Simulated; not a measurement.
# CaF2 (Fluorite) (Fm-3m): a series of runs

One crystal, CaF2 (Fluorite), is run at these levels: PBE; tasks: single point.

Program: an electronic-structure code. These are calculated values, not measurements. Logs are shortened: lines on timing, memory, paths and dates and some standing lists are left out, and cuts for length are marked.

**1. The crystal as given**

The structure is cubic, space group Fm-3m (No. 225). Conventional cell: a = 5.462 Å, b = 5.462 Å, c = 5.462 Å, α = 90.00°, β = 90.00°, γ = 90.00°. Ca (site symmetry m-3m) is surrounded by 8 F at 2.37 Å. Around F (site symmetry -43m) lie 4 Ca at 2.37 Å.

**2. Single point, PBE**

Input file input.yaml:

```yaml
crystal:
  lattice:
    - [0.0, 2.731, 2.731]
    - [2.731, 0.0, 2.731]
    - [2.731, 2.731, 0.0]
  atoms:
    - { symbol: Ca, position: [0.0, 0.0, 0.0] }
    - { symbol: F, position: [0.75, 0.75, 0.75] }
    - { symbol: F, position: [0.25, 0.25, 0.25] }
hamiltonian:
  xc: pbe
  pseudopotentials: { kind: paw }
kpoints:
  mp_grid: { grid: [8, 8, 8] }
scf:
  occupations: { method: gaussian, width: 0.012 }
output:
  forces: true
  stress: true
  eigenvalues: true
```

Potentials or basis: built-in PAW.

Run with:

```sh
dft run input.yaml --threads 2 --pin off --max-ram 5632MiB --backend cpu --events-out ev --progress --plain --runs-dir out
```

Output:

```text
Warning: RAYON_NUM_THREADS=2 ignored (pool sized by the plan → 2); use --threads N
Engine: dft, aarch64-unknown-linux-gnu
Pseudopotentials: kind: paw
Pseudopotential: Ca, paw, valence charge 10, recommended cutoff 420 eV (normal), Ca.paw
Pseudopotential: F, paw, valence charge 7, recommended cutoff 420 eV (normal), F.paw
Functional definition: PBE
  parameter kappa = 0.804
  parameter beta = 0.06672455060314922
  exchange = pbe_x(kappa = kappa, mu = beta*pi^2/3)
  correlation = pbe_c(beta = beta)
Crystal: 3 atoms, lattice volume = 40.738 Å³
Basis set: ecut = 420 eV, 821 PW (Γ), exchange–correlation on 54×54×54 points (8 copies of the dense FFT grid, shifted against one another)
Bands: 16, of which v1, the nominal top of the filled ones, is band 12 counted from 1 (11 counted from 0)
Symmetry: 48 space group operations
Space group: Fm-3m (ITA 225), of the structure as read, at distance tolerance 3.4e-5 Å
k-points: 29 of 512
Non-local potential: Ca, projectors of the file, l = 0: 3, l = 1: 2, l = 2: 2
Non-local potential: F, projectors of the file, l = 0: 2, l = 1: 2, l = 2: 1
PAW form: soft (Blöchl's): semilocal exchange-correlation on the pseudo side does not see the compensation charge
PAW one-centre angular grid: Ca, 110 points (default); XC on 64 Gauss nodes
PAW one-centre angular grid: F, 110 points (default); XC on 64 Gauss nodes
Initial density: superposition of atomic densities (neutral atoms: chi_scale 0, normalization atom), corrected by the library's trained network
Initial wavefunctions: pseudopotential atomic-orbital guess
Functional: x = pbe(κ = 0.804, μ = 0.2195149727645171), c = pbe(β = 0.06672455060314922)
SCF iter   1: F=—  HF=-3439.803396 eV  |F-HF|=—  |Δ(HF+E_count)|=         —  Δρ=9.67e-4  dr2=2.51e-4  ethr=1.77e-3  ⟨swp⟩=7.5  Hψ=2925  notcnv=0
preconditioner: auto → none  [insulator: Δε(μ)=7.307 eV  Ē_g=18.425 eV  σ=0.012 eV  W_gap=1.00  n_scr=14 (ndim 8)  ℏωp=27.3 eV  f_vac=0.118  D(μ)=0.00/eV (n_scr^D=0)  ε∞_Penn≈3.2]
SCF iter   2: F=—  HF=-3439.803736 eV  |F-HF|=—  |Δ(HF+E_count)|=   3.40e-4  Δρ=1.25e-3  dr2=4.64e-4  ethr=1.05e-6  ⟨swp⟩=2.2  Hψ=1159  notcnv=0
SCF iter   3: F=—  HF=-3439.803647 eV  |F-HF|=—  |Δ(HF+E_count)|=   8.93e-5  Δρ=4.22e-4  dr2=5.92e-5  ethr=1.05e-6  ⟨swp⟩=2.0  Hψ=729  notcnv=0
SCF iter   4: F=—  HF=-3439.803418 eV  |F-HF|=—  |Δ(HF+E_count)|=   2.29e-4  Δρ=7.73e-5  dr2=1.57e-6  ethr=2.47e-7  ⟨swp⟩=2.1  Hψ=819  notcnv=0
SCF iter   5: F=—  HF=-3439.803421 eV  |F-HF|=—  |Δ(HF+E_count)|=   3.78e-6  Δρ=2.11e-5  dr2=1.14e-7  ethr=6.54e-9  ⟨swp⟩=2.7  Hψ=804  notcnv=0
SCF iter   6: F=-3439.803421 eV  HF=-3439.803421 eV  |F-HF|=4.98e-9  |Δ(HF+E_count)|=   1.79e-8  Δρ=5.21e-6  dr2=8.56e-9  ethr=4.17e-10  ⟨swp⟩=5.0  Hψ=1952  notcnv=0
SCF 1 converged in 6 iterations: F = -3439.803421 eV  dr2 = 8.56e-9
SCF converged after 6 iterations
Free energy (F): -3439.803421 eV
Harris-Foulkes:  -3439.803421 eV  (|F-HF|=4.98e-9)
Internal energy: -3439.803421 eV  (E = F + TS)
E sigma→0 (E₀):  -3439.803421 eV
Fermi energy:    6.976813 eV
--- Per-component energies (eV) ---
  E_band       = -186.473908
  E_kinetic    = 694.019859
  E_local      = -1788.710884  (includes V_loc(G=0)·N_el)
  E_nonlocal   = 210.139928
  E_hartree    = 636.788440
  E_xc         = -299.060012
  E_vxc        = -378.627920  (∫ρ·V_xc dr)
  E_paw        = -1259.594497  (= ΣΔE_a)
  E_vpaw       = -196.872837  (= ΣTr[D̂ρ^β])
  E_aug_tail   = 0.004108  (compensation charges beyond the density's cutoff)
  E_ewald      = -1633.390363
  E_smearing   = -0.000000  (= −TS)
  E_closure    = -0.000000  (closes the sum)
  Σ components = -3439.803421   (vs F -3439.803421, Δ=0.00e0)
--- Forces (eV/Å), atoms counted from 1 ---
  atom   1  Ca    -0.00000000     0.00000000    -0.00000000
  atom   2  F     -0.00000000     0.00000000     0.00000000
  atom   3  F      0.00000000    -0.00000000    -0.00000000
  max |Σ_I F_I| component: 2.31e-18 eV/Å
--- Stress (GPa, compression-positive) ---
        2.204754       0.000000      -0.000000
       -0.000000       2.204754      -0.000000
       -0.000000      -0.000000       2.204754
  P = ⅓ Tr σ = 2.2048 GPa (22.048 kbar)
--- Band table (eV; the first three rows and the last of 29) ---
  k-point 0: bands = ["-32.7058", "-16.6003", "-15.8324", "-13.6442", "-13.6442", "-13.6442", "1.2228", "1.2228", "1.2228", "3.0718", "3.0718", "3.0718", "10.6272", "12.4974", "12.4974", "14.5514"]
  k-point 1: bands = ["-32.7009", "-16.6402", "-15.8717", "-13.6503", "-13.6503", "-13.5757", "1.2932", "1.2932", "1.3499", "2.8912", "3.0000", "3.0000", "11.0263", "12.5299", "12.5299", "14.4030"]
  k-point 2: bands = ["-32.6893", "-16.7076", "-15.9988", "-13.6650", "-13.6650", "-13.4036", "1.4774", "1.4774", "1.6497", "2.5139", "2.8182", "2.8182", "11.9287", "12.6070", "12.6070", "14.1677"]
  k-point 28: bands = ["-32.6617", "-16.5854", "-16.5854", "-13.7500", "-13.3096", "-13.3096", "1.0768", "1.2002", "2.2864", "2.2864", "3.0492", "3.2363", "11.7757", "13.0746", "13.2621", "13.2621"]
```

Wall time 0.62 s (2 threads of Arm Neoverse V2, shared host); peak memory 0.28 GiB.

Results:

```
Free energy            : -3439.8034 eV
Pressure               : 2.2 GPa
Band gap on the k mesh : 7.30 eV, indirect (least direct gap 7.56 eV)
```

Caveat: the pressure holds a Pulay correction of +0.6 GPa for the finite cutoff.

**3. Single point, PBE**

input.yaml, as its differences from that of step 2:

```diff
@@ -15,3 +15,3 @@
 scf:
-  occupations: { method: gaussian, width: 0.012 }
+  occupations: { method: gaussian, width: 0.013 }
 output:
@@ -20 +20,5 @@
   eigenvalues: true
+  write_density: true
+  write_potential: true
+  elf: true
+  volumetric_format: npy
```

Potentials or basis: built-in PAW.

Run with:

```sh
dft run input.yaml --threads 2 --pin off --max-ram 5632MiB --backend cpu --events-out ev --progress --plain --runs-dir out
```

Output:

```text
Warning: RAYON_NUM_THREADS=2 ignored (pool sized by the plan → 2); use --threads N
[... 9 set-up lines as earlier in the session ...]
Crystal: 3 atoms, lattice volume = 40.738 Å³
Basis set: ecut = 420 eV, 821 PW (Γ), exchange–correlation on 54×54×54 points (8 copies of the dense FFT grid, shifted against one another)
Bands: 16, of which v1, the nominal top of the filled ones, is band 12 counted from 1 (11 counted from 0)
[... 2 set-up lines as earlier in the session ...]
k-points: 29 of 512
[... 8 set-up lines as earlier in the session ...]
SCF iter   1: F=—  HF=-3439.803396 eV  |F-HF|=—  |Δ(HF+E_count)|=         —  Δρ=9.67e-4  dr2=2.51e-4  ethr=1.77e-3  ⟨swp⟩=7.5  Hψ=2925  notcnv=0
preconditioner: auto → none  [insulator: Δε(μ)=7.307 eV  Ē_g=18.425 eV  σ=0.013 eV  W_gap=1.00  n_scr=14 (ndim 8)  ℏωp=27.3 eV  f_vac=0.118  D(μ)=0.00/eV (n_scr^D=0)  ε∞_Penn≈3.2]
SCF iter   2: F=—  HF=-3439.803736 eV  |F-HF|=—  |Δ(HF+E_count)|=   3.40e-4  Δρ=1.25e-3  dr2=4.64e-4  ethr=1.05e-6  ⟨swp⟩=2.2  Hψ=1159  notcnv=0
SCF iter   3: F=—  HF=-3439.803647 eV  |F-HF|=—  |Δ(HF+E_count)|=   8.93e-5  Δρ=4.22e-4  dr2=5.92e-5  ethr=1.05e-6  ⟨swp⟩=2.0  Hψ=714  notcnv=0
SCF iter   4: F=—  HF=-3439.803418 eV  |F-HF|=—  |Δ(HF+E_count)|=   2.29e-4  Δρ=7.73e-5  dr2=1.57e-6  ethr=2.47e-7  ⟨swp⟩=2.1  Hψ=779  notcnv=0
SCF iter   5: F=—  HF=-3439.803421 eV  |F-HF|=—  |Δ(HF+E_count)|=   3.78e-6  Δρ=2.11e-5  dr2=1.14e-7  ethr=6.54e-9  ⟨swp⟩=2.7  Hψ=804  notcnv=0
SCF iter   6: F=-3439.803421 eV  HF=-3439.803421 eV  |F-HF|=4.98e-9  |Δ(HF+E_count)|=   1.79e-8  Δρ=5.21e-6  dr2=8.56e-9  ethr=4.17e-10  ⟨swp⟩=8.0  Hψ=2998  notcnv=0
SCF 1 converged in 6 iterations: F = -3439.803421 eV  dr2 = 8.56e-9
SCF converged after 6 iterations
Free energy (F): -3439.803421 eV
Harris-Foulkes:  -3439.803421 eV  (|F-HF|=4.98e-9)
Internal energy: -3439.803421 eV  (E = F + TS)
E sigma→0 (E₀):  -3439.803421 eV
Fermi energy:    6.976815 eV
--- Per-component energies (eV) ---
  E_band       = -186.473908
  E_kinetic    = 694.019859
  E_local      = -1788.710884  (includes V_loc(G=0)·N_el)
  E_nonlocal   = 210.139928
  E_hartree    = 636.788440
  E_xc         = -299.060012
  E_vxc        = -378.627920  (∫ρ·V_xc dr)
  E_paw        = -1259.594497  (= ΣΔE_a)
  E_vpaw       = -196.872837  (= ΣTr[D̂ρ^β])
  E_aug_tail   = 0.004108  (compensation charges beyond the density's cutoff)
  E_ewald      = -1633.390363
  E_smearing   = -0.000000  (= −TS)
  E_closure    = -0.000000  (closes the sum)
  Σ components = -3439.803421   (vs F -3439.803421, Δ=0.00e0)
--- Forces (eV/Å), atoms counted from 1 ---
  atom   1  Ca    -0.00000000     0.00000000     0.00000000
  atom   2  F      0.00000000     0.00000000     0.00000000
  atom   3  F     -0.00000000     0.00000000    -0.00000000
  max |Σ_I F_I| component: 1.04e-17 eV/Å
--- Stress (GPa, compression-positive) ---
        2.204756      -0.000000      -0.000000
       -0.000000       2.204756      -0.000000
       -0.000000      -0.000000       2.204756
  P = ⅓ Tr σ = 2.2048 GPa (22.048 kbar)
--- Band table (eV; the first three rows and the last of 29) ---
  k-point 0: bands = ["-32.7058", "-16.6003", "-15.8324", "-13.6442", "-13.6442", "-13.6442", "1.2228", "1.2228", "1.2228", "3.0718", "3.0718", "3.0718", "10.6272", "12.4974", "12.4974", "14.5514"]
  k-point 1: bands = ["-32.7009", "-16.6402", "-15.8717", "-13.6503", "-13.6503", "-13.5757", "1.2932", "1.2932", "1.3499", "2.8912", "3.0000", "3.0000", "11.0263", "12.5299", "12.5299", "14.4030"]
  k-point 2: bands = ["-32.6893", "-16.7076", "-15.9988", "-13.6650", "-13.6650", "-13.4036", "1.4774", "1.4774", "1.6497", "2.5139", "2.8182", "2.8182", "11.9287", "12.6070", "12.6070", "14.1677"]
  k-point 28: bands = ["-32.6617", "-16.5854", "-16.5854", "-13.7500", "-13.3096", "-13.3096", "1.0768", "1.2002", "2.2864", "2.2864", "3.0492", "3.2363", "11.7757", "13.0746", "13.2621", "13.2621"]
```

v_z.tsv:

```text
# z_ang	v_es[eV]	v_tot[eV]
# format = dft-planar-average/11
# xc	pbe
# density_cutoff_ev	1680
# datasets	Ca=:simpson_from_first_knot:soft	F=:simpson_from_first_knot:soft
# lattice	0.000000000	2.731000000	2.731000000
# lattice	2.731000000	0.000000000	2.731000000
# lattice	2.731000000	2.731000000	0.000000000
# sites	3
# site	20	0.000000000	0.000000000	0.000000000
# site	9	4.096500000	4.096500000	4.096500000
# site	9	1.365500000	1.365500000	1.365500000
0.000000	-8.814557e-1	-1.234341e1
0.143045	-8.957339e-1	-1.235061e1
0.286090	-9.515921e-1	-1.236954e1
0.429135	-8.187820e-1	-1.210682e1
0.572180	-3.428394e-1	-1.138207e1
0.715225	4.231035e-1	-1.024286e1
[... 19 lines left out ...]
3.576127	-9.515921e-1	-1.236954e1
3.719172	-8.957339e-1	-1.235061e1
```

It took 0.9 s on 2 threads of Arm Neoverse V2, shared host; peak memory 0.28 GiB.

Results:

```yaml
Free_energy: -3439.8034 eV
Pressure: 2.2 GPa
Band_gap_on_the_k_mesh: 7.30 eV, indirect (least direct gap 7.56 eV)
```

Caveat: the pressure holds a Pulay correction of +0.6 GPa for the finite cutoff. A hybrid or GW would open this gap; PBE tends to underestimate it.

**4. Single point, PBE**

input.yaml, as its differences from that of step 3:

```diff
@@ -15,3 +15,3 @@
 scf:
-  occupations: { method: gaussian, width: 0.013 }
+  occupations: { method: gaussian, width: 0.014 }
 output:
```

Run with:

```sh
dft run input.yaml --threads 2 --pin off --max-ram 5632MiB --backend cpu --events-out ev --progress --plain --runs-dir out
```

Run time: 0.88 s. Hardware: 2 threads of Arm Neoverse V2, shared host; peak memory 0.28 GiB.

The run converged. Its results:

```
Free energy            : -3439.8034 eV
Pressure               : 2.2 GPa
Band gap on the k mesh : 7.30 eV, indirect (least direct gap 7.56 eV)
```

Levels at points of the mesh, in eV from the valence-band top:
```csv
k point,band 9,band 10,band 11,band 12,band 13,band 14,band 15,band 16
"(0.00, 0.00, 0.00)",-2.10,-0.25,-0.25,-0.25,7.30,9.17,9.17,11.23
"(0.00, 0.00, -0.50)",-1.28,-1.24,-0.84,-0.84,9.39,9.39,9.75,10.74
"(0.00, -0.50, -0.50)",-1.65,-0.36,-0.36,0.00,8.13,9.52,10.08,10.87
```

Caveat: the pressure holds a Pulay correction of +0.6 GPa for the finite cutoff.

**5. Single point, PBE**

input.yaml, as its differences from that of step 4:

```diff
@@ -15,3 +15,3 @@
 scf:
-  occupations: { method: gaussian, width: 0.014 }
+  occupations: { method: gaussian, width: 0.015 }
 output:
@@ -20,5 +20 @@
   eigenvalues: true
-  write_density: true
-  write_potential: true
-  elf: true
-  volumetric_format: npy
```

Run with:

```sh
dft run input.yaml --threads 2 --pin off --max-ram 5632MiB --backend cpu --events-out ev --progress --plain --runs-dir out
```

Wall time 0.66 s (2 threads of Arm Neoverse V2, shared host); peak memory 0.28 GiB.

Results (log left out):

| Quantity | Value |
| --- | --- |
| Free energy | -3439.8034 eV |
| Pressure | 2.2 GPa |
| Band gap on the k mesh | 7.30 eV, indirect (least direct gap 7.56 eV) |

Levels at points of the mesh, in eV from the valence-band top:
| k point | band 8 | band 9 | band 10 | band 11 | band 12 | band 13 | band 14 | band 15 | band 16 |
| --- | --- | --- | --- | --- | --- | --- | --- | --- | --- |
| (0.00, 0.00, 0.00) | -2.10 | -2.10 | -0.25 | -0.25 | -0.25 | 7.30 | 9.17 | 9.17 | 11.23 |
| (0.00, 0.00, -0.50) | -1.51 | -1.28 | -1.24 | -0.84 | -0.84 | 9.39 | 9.39 | 9.75 | 10.74 |
| (0.00, -0.50, -0.50) | -1.65 | -1.65 | -0.36 | -0.36 | 0.00 | 8.13 | 9.52 | 10.08 | 10.87 |

Caveat: the pressure holds a Pulay correction of +0.6 GPa for the finite cutoff. A k mesh can miss the band edges.

**6. Summary**

```csv
smearing,gap on the mesh (eV),pressure (GPa)
gaussian 0.012 eV,7.30,2.2
gaussian 0.013 eV,7.30,2.2
gaussian 0.014 eV,7.30,2.2
gaussian 0.015 eV,7.30,2.2
```

Alike in all rows: task single point; level PBE; potentials or basis built-in PAW; no spin polarisation; cell as given; k mesh 8 × 8 × 8; cutoff (eV) 420.

On the cell as given the gap runs from 7.30 eV (PBE) to 7.30 eV (PBE).

Absolute energies hang on the potentials; compare differences alone.
